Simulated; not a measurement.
The system is Cu3AsSe4.

```
Se As Cu
1.0
    -2.77974    2.77974    5.52508
     2.77974   -2.77974    5.52508
     2.77974    2.77974   -5.52508
Se As Cu
4 1 3
Direct
  0.61740 0.61740 0.49249
  0.38260 0.87509 0.00000
  0.12491 0.12491 0.50751
  0.87509 0.38260 0.00000
  0.00000 0.00000 0.00000
  0.50000 0.50000 0.00000
  0.75000 0.25000 0.50000
  0.25000 0.75000 0.50000
```

The cell comes from a database or a generator and needn't be the stable form of this composition.

- Program: an electronic-structure code
- Task: relaxation of cell and atoms
- Functional: PBEsol
- Potentials or basis: built-in PAW
- Cutoff: 420 eV (not typed: the program's choice for these potentials)
- k mesh: 7 × 7 × 7
- Occupations: fermi-dirac, width 0.05 eV
- Spin: no spin polarisation

At the start: volume 21.35 Å³/atom.

Problem. How do energy, volume and symmetry change on relaxing?

Solution. It ends after 4 steps and the volume is 20.98 Å³/atom (-1.7 %); space group I-42m (No. 121, to 0.05 Å).

The path:
```csv
step,energy change (eV),largest force (eV/Å),volume (Å³)
1,0.0000,0.2425,170.77
2,-0.0228,0.1216,168.90
3,-0.0288,0.0019,167.85
4,-0.0281,0.0019,167.85
```

Final structure:
```xyz
8
Lattice="-2.7671 2.7671 5.4805 2.7671 -2.7671 5.4805 2.7671 2.7671 -5.4805" Properties=species:S:1:pos:R:3 pbc="T T T"
Se    1.3398    1.3398    4.0516
Se    1.3398   -1.3398    6.9094
Se    1.4273    1.4273   -1.4289
Se   -1.3398    1.3398    6.9094
As    0.0000    0.0000    0.0000
Cu    0.0000    0.0000    5.4805
Cu    0.0000    2.7671    2.7402
Cu    2.7671    0.0000    2.7402
```

Caveat: the plane-wave basis is chosen anew once the cell has moved, so the energies of steps on either side of that aren't comparable; the run has no spin polarisation; the PAW data sets come from PBE, with cores solved anew for the run's functional, which leaves a small shift of forces and pressure.

The PBEsol cell relaxation behind this (8 atoms in its input) took 41 s of wall time on 4 threads of Intel Xeon Platinum 8488C (Sapphire Rapids), with a peak memory of 0.98 GiB. The command was `dft run input.yaml --threads 4 --pin off --max-ram 11264MiB --backend cpu --events-out ev --progress --plain --runs-dir out`. The host was shared with other jobs. The program was a development build.
